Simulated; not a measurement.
# NbB2: strong compression, part 2 of 2

Aim: compress NbB2 step by step, far beyond the usual range, and follow pressure and electronic structure. Methods of the runs shown: LAPW and crystal datasets. Companion runs by PAW are cited. Its runs: the reference run (LAPW); volume scaled by 0.85 (LAPW); volume scaled by 0.6 (LAPW); volume scaled by 0.4 (LAPW and crystal datasets).

DFT PBE; a Materials Project cell. «Crystal datasets» are all-electron PAW datasets made for this crystal.

## (6) Volume scaled by 0.4, crystal datasets

Contents of input.yaml:

```yaml
crystal:
  lattice:
    - [2.292273625, 0.0, 0.0]
    - [-1.1461368125, 1.9851671917, 0.0]
    - [0.0, 0.0, 2.4647690831]
  atoms:
    - { symbol: Nb, position: [0.0, 0.0, 0.0] }
    - { symbol: B, position: [0.3333333333, 0.6666666667, 0.5] }
    - { symbol: B, position: [0.6666666667, 0.3333333333, 0.5] }
kpoints:
  mp_grid: { grid: [13, 13, 11] }
scf:
  occupations: { method: fermi_dirac, width: 0.05 }
hamiltonian:
  xc: pbe
  pseudopotentials: { kind: all_electron, datasets: crystal }
output:
  forces: true
  stress: true
  eigenvalues: true
  efg: { contact_densities: true }
```

On the command line:

```bash
dft run input.yaml --threads 1 --pin off --max-ram 3072MiB --backend cpu --events-out ev --progress --plain --runs-dir out
```

What it wrote:

```text
hamiltonian.pseudopotentials.datasets: crystal makes datasets for this crystal and solves the spheres of its atoms anew in each pass: cutoff 780.0 eV, the density's 3120.0 eV; for an error of 0.50 meV an atom under PBE, 1.5 meV for the cell; an energy difference from a run of another recipe may be off by several times the error for the cell, under r2SCAN by more, where some 0.1 meV an atom stays at smaller errors; B in spheres of 0.661 Å, 3 of its electrons in bands, 2 on its site; Nb in spheres of 1.143 Å, 13 of its electrons in bands; only band paths and densities of states list, in semicore columns, the levels of the semicore shells that are solved separately: 1s of B
Nb: output.efg is read without spin–orbit coupling, which moves field gradients at and beside such atoms by some per cent and up to a factor of two; PAW files take it under magnetization.noncollinear and magnetization.spin_orbit
Engine: dft
Pseudopotentials: kind: all_electron
Pseudopotential: Nb, paw, valence charge 13, recommended cutoff 780 eV (normal), Koelling and Harmon's equation, gaussian nucleus
Pseudopotential: B, paw, valence charge 5, recommended cutoff 780 eV (normal), Koelling and Harmon's equation, gaussian nucleus
Functional definition: PBE
  parameter kappa = 0.804
  parameter beta = 0.06672455060314922
  exchange = pbe_x(kappa = kappa, mu = beta*pi^2/3)
  correlation = pbe_c(beta = beta)
Crystal: 3 atoms, lattice volume = 11.216 Å³
Basis set: ecut = 780 eV, 563 PW (Γ), exchange–correlation on 48×48×48 points (8 copies of the dense FFT grid, shifted against one another)
Bands: 14, of which v1, the nominal top of the filled ones, is band 10 counted from 1 (9 counted from 0)
Symmetry: 24 space group operations
Space group: P6/mmm (ITA 191), of the structure as read, at distance tolerance 2.2e-5 Å
k-points: 126 of 1859
Non-local potential: Nb, projectors of the file, l = 0: 2, l = 1: 2, l = 2: 1
Non-local potential: B, projectors of the file, l = 0: 1, l = 1: 1
PAW form: soft (Blöchl's): semilocal exchange-correlation on the pseudo side does not see the compensation charge
PAW one-centre angular grid: Nb, 590 points (default); XC on its mesh's 1827 points in the sphere
PAW one-centre angular grid: B, 110 points (default); XC on its mesh's 1839 points in the sphere
Initial density: superposition of atomic densities (neutral atoms: chi_scale 0, normalization atom)
Initial wavefunctions: pseudopotential atomic-orbital guess
Functional: x = pbe(κ = 0.804, μ = 0.2195149727645171), c = pbe(β = 0.06672455060314922)
iter 1 solved again at ethr=8.71e-2 eV; its pass at ethr=1.00e-1 eV (dr2=1.66e1 eV) is discarded
SCF iter   1: F=—  HF=-105268.660946 eV  |F-HF|=—  |Δ(HF+E_count)|=         —  Δρ=3.64e-1  dr2=1.62e1  ethr=8.71e-2  ⟨swp⟩=2.0  Hψ=10073  notcnv=0
preconditioner: auto → none  [metal: Δε(μ)=0.101 eV  Ē_g=26.460 eV  σ=0.050 eV  W_gap=0.42  n_scr=2 (ndim 8)  ℏωp=45.7 eV  f_vac=0.000  D(μ)=0.38/eV (n_scr^D=0)  sad-step TF]
SCF iter   2: F=—  HF=-105264.526190 eV  |F-HF|=—  |Δ(HF+E_count)|=    4.13e0  Δρ=1.87e-1  dr2=4.12e0  ethr=8.52e-2  ⟨swp⟩=2.3  Hψ=3571  notcnv=0  defer=1
iter 3 solved again at ethr=1.32e-3 eV; its pass at ethr=2.17e-2 eV (dr2=2.50e-1 eV) is discarded
SCF iter   3: F=—  HF=-105263.393970 eV  |F-HF|=—  |Δ(HF+E_count)|=    1.13e0  Δρ=4.81e-2  dr2=2.65e-1  ethr=1.32e-3  ⟨swp⟩=2.7  Hψ=8417  notcnv=0  defer=41
SCF iter   4: F=—  HF=-105263.367117 eV  |F-HF|=—  |Δ(HF+E_count)|=   2.69e-2  Δρ=2.95e-2  dr2=1.14e-1  ethr=1.32e-3  ⟨swp⟩=3.3  Hψ=5045  notcnv=0  defer=2
SCF iter   5: F=—  HF=-105263.326036 eV  |F-HF|=—  |Δ(HF+E_count)|=   4.11e-2  Δρ=4.33e-3  dr2=2.15e-3  ethr=6.01e-4  ⟨swp⟩=3.1  Hψ=4817  notcnv=0  defer=5
SCF iter   6: F=—  HF=-105263.326336 eV  |F-HF|=—  |Δ(HF+E_count)|=   2.99e-4  Δρ=9.39e-4  dr2=7.85e-5  ethr=1.13e-5  ⟨swp⟩=3.0  Hψ=3678  notcnv=0  defer=2
SCF iter   7: F=—  HF=-105263.326304 eV  |F-HF|=—  |Δ(HF+E_count)|=   3.17e-5  Δρ=2.25e-4  dr2=4.35e-6  ethr=4.13e-7  ⟨swp⟩=3.0  Hψ=4311  notcnv=0  defer=2
SCF iter   8: F=-105263.326302 eV  HF=-105263.326302 eV  |F-HF|=1.71e-8  |Δ(HF+E_count)|=   2.24e-6  Δρ=2.43e-5  dr2=1.72e-8  ethr=2.29e-8  ⟨swp⟩=3.0  Hψ=3654  notcnv=0
SCF 1 converged in 8 iterations: F = -105263.326293 eV  dr2 = 1.72e-8
  Residual-converged pass: ⟨swp⟩=4.0  Hψ=4602  notcnv=0  max |occ|·‖R‖ = 6.3e-6 eV (tolerance 6.5e-6 eV)  dr2=1.68e-8  dr2_onsite=8.73e-8  max |Δocc| = 2.0e-9
SCF converged after 8 iterations
Free energy (F): -105263.326293 eV
Harris-Foulkes:  -105263.326293 eV  (|F-HF|=1.71e-8)
Internal energy: -105263.321666 eV  (E = F + TS)
E sigma→0 (E₀):  -105263.323980 eV
Entropy (-TS):   -0.004627 eV (-1.542 meV/atom)
Past the cutoff: the bands carry plane waves up to 1.75 times it, of which those up to 1.5 times it add -0.000149 eV an atom, each by itself; the spheres take 0.000139 eV an atom off the energy for waves past 1.75 times it
By the cutoff:   a pressure is off by up to 0.013 GPa (1.2 times the spheres' own share and the shells' term, over an atom's volume, and 0.004 GPa: a bound that held against runs at twice the plane waves)
Past the cutoffs: a stress includes 0.0038 GPa for waves and charges beyond them, in addition to the slope of what the spheres take
In the spheres:  the bands' charges fall short by 2.1e-7 e at most (sound up to 1e-3), those of shells solved beside the bands by 6.4e-9 e (sound up to 5e-4)
Fermi energy:    47.901095 eV
--- Per-component energies (eV) ---
  The terms above E_closure are by the made datasets' own strengths, without shells solved beside the bands.
--- Forces (eV/Å), atoms counted from 1 ---
  atom   1  Nb    -0.00000000     0.00000000     0.00000000
  atom   2  B      0.00000000     0.00000000    -0.00000000
  atom   3  B      0.00000000    -0.00000000     0.00000000
  max |Σ_I F_I| component: 2.22e-16 eV/Å
--- Stress (GPa, compression-positive) ---
     1451.939779       0.000000      -0.000000
        0.000000    1451.939779      -0.000000
       -0.000000      -0.000000    1485.906234
  P = ⅓ Tr σ = 1463.2619 GPa (14632.619 kbar)
  It holds what live shells' own plane waves past their cutoff add
--- PAW observables at the nuclei: V_zz in 10²¹ V/m², potentials from the cell's mean, atoms counted from 1 ---
  atom   1  Nb V_zz =   -10.381851   η = 0.0000   by run symmetry: allowed
            electrostatic potential = -6176.556864 V   contact ρ = 541016.811475 e/Å³
  atom   2  B  V_zz =    +0.472175   η = 0.0000   by run symmetry: allowed
            electrostatic potential = -365.749345 V   contact ρ = 492.072825 e/Å³
  atom   3  B  V_zz =    +0.472175   η = 0.0000   by run symmetry: allowed
            electrostatic potential = -365.749345 V   contact ρ = 492.072825 e/Å³
--- Band table (eV; the first three rows and the last of 126) ---
  k-point 0: bands = ["-10.2993", "13.9978", "18.3250", "18.3250", "30.8292", "37.9982", "37.9982", "38.3086", "46.5905", "52.5803", "52.5803", "54.5266", "55.8095", "55.8095"]
  k-point 1: bands = ["-10.2478", "13.5288", "18.3725", "18.3725", "31.5900", "38.1852", "38.1852", "38.4016", "46.5311", "50.5775", "50.5775", "54.1190", "54.7120", "54.7120"]
  k-point 2: bands = ["-10.1065", "12.4039", "18.5021", "18.5021", "33.4788", "38.7224", "38.7449", "38.7449", "46.4564", "47.9723", "47.9723", "52.3200", "52.3200", "53.2487"]
  k-point 125: bands = ["-6.8104", "11.7797", "11.8611", "12.9247", "29.6133", "30.5055", "42.5237", "42.7139", "44.5835", "54.7457", "60.5769", "61.6968", "62.6327", "63.3062"]
  guard bands above this table: 0 of the run's 14 bands, where the rule asks 2: the bands that hold charge and the lowest empty level above them stay in the table. A level can be missing at the table's top as with no guard band: raise scf.n_extra_bands
```

Wall time 18 s (1 thread of Arm Neoverse V1, shared host); peak memory 0.63 GiB.

In short: pressure 1463.26 GPa; no gap; Vzz Nb1 -10.38 (η = 0.00), B2 0.47 (η = 0.00) (10²¹ V/m²).

## (7) All runs together

Rows by PAW come from runs of the same series that aren't printed here.

| method | volume over the first | volume (Å³/atom) | pressure (GPa) | SCF cycles, all passes |
| --- | --- | --- | --- | --- |
| LAPW | 1 | 9.347 | -1.83 | 8 |
| LAPW | 0.85 | 7.945 | 61.14 | 8 |
| LAPW | 0.6 | 5.608 | 388.07 | 7 |
| LAPW | 0.4 | 3.739 | 1463.25 | 7 |
| PAW | 1 | 9.347 | -1.83 | 6 |
| PAW | 0.85 | 7.945 | 61.13 | 6 |
| PAW | 0.6 | 5.608 | 388.22 | 6 |
| PAW | 0.4 | 3.739 | 1460.63 | 8 |
| crystal datasets | 0.4 | 3.739 | 1463.26 | 8 |

## (8) What came out

The summary covers parts 1 to 2.

```
                                      quantity       value
            LAPW pressure at 0.4 of the volume  1463.2 GPa
             PAW pressure at 0.4 of the volume  1460.6 GPa
crystal datasets pressure at 0.4 of the volume  1463.3 GPa
   fitted bulk modulus at zero pressure (LAPW)     296 GPa
                       its pressure derivative        3.79
```

What this shows: At 0.4 of the starting volume LAPW gives 1463 GPa. One third-order Birch-Murnaghan curve follows these points (B₀ = 296 GPa, B′ = 3.79, misfit at most 3.51 GPa). A fit over so wide a range leans to the high pressures, so B₀ can be off by several per cent. Where LAPW's pressure is over 3 GPa, PAW's departs from it by at most 0.2 %, at 0.4 of the volume. The ions are at rest, and the electrons smeared by 0.05 eV.
